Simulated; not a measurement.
# ZnPdF₆: reading a single point

```
F Pd Zn
1.0
     2.51445    4.35515    0.00000
    -2.51445    4.35515    0.00000
     0.00000   -2.90344    4.63607
F Pd Zn
6 1 1
Direct
  0.24400 0.62400 0.77500
  0.90700 0.24400 0.77500
  0.62400 0.90700 0.77500
  0.75600 0.37600 0.22500
  0.09300 0.75600 0.22500
  0.37600 0.09300 0.22500
  0.00000 0.00000 0.00000
  0.50000 0.50000 0.50000
```

Method: r2SCAN, collinear spin; PAW, plane waves to 500 eV, 4×4×4 Γ-centred mesh, cold occupations (width 0.1935 eV), atoms fixed.

The state carries no moments; the state need not be the lowest.

(1) Describe some of the short contacts.

(2) What does the stress say?

(3) Which atom feels the largest force, and which way?

(4) Give the Bader charges.

(5) What is the band gap?

Origin: a database entry at a rescaled volume. Caveats: wide smearing.

## Answers

(1) F–Pd at 1.88 Å: least valence density 0.94 e/Å³ and ELF 0.21 there. F–Zn at 2.10 Å: least valence density 0.36 e/Å³ and ELF 0.10 there. These are pseudo-fields; inside the PAW spheres they differ from the all-electron ones.

(2) The pressure is 1.1 GPa (compression positive), so with the atoms held at these fractions the cell would first expand; the forces are large, so a full relaxation may end otherwise.

(3) The largest is on F6 (and as large on other atoms): 1.49 eV/Å, components (0.17, 0.99, 1.11). It makes 161° with the line to a nearest neighbour, Pd7 at 1.88 Å, pointing away from it.

(4) Bader charges in e: Zn +1.58, Pd +1.98, F -0.59. In the mean Pd gives up most and F takes most.

(5) The gap is 2.42 eV, direct at the points sampled.

Time and hardware: the run behind this (8 atoms in its input) took 4.4 min of wall time on one thread (processor not recorded). The program was a development build.
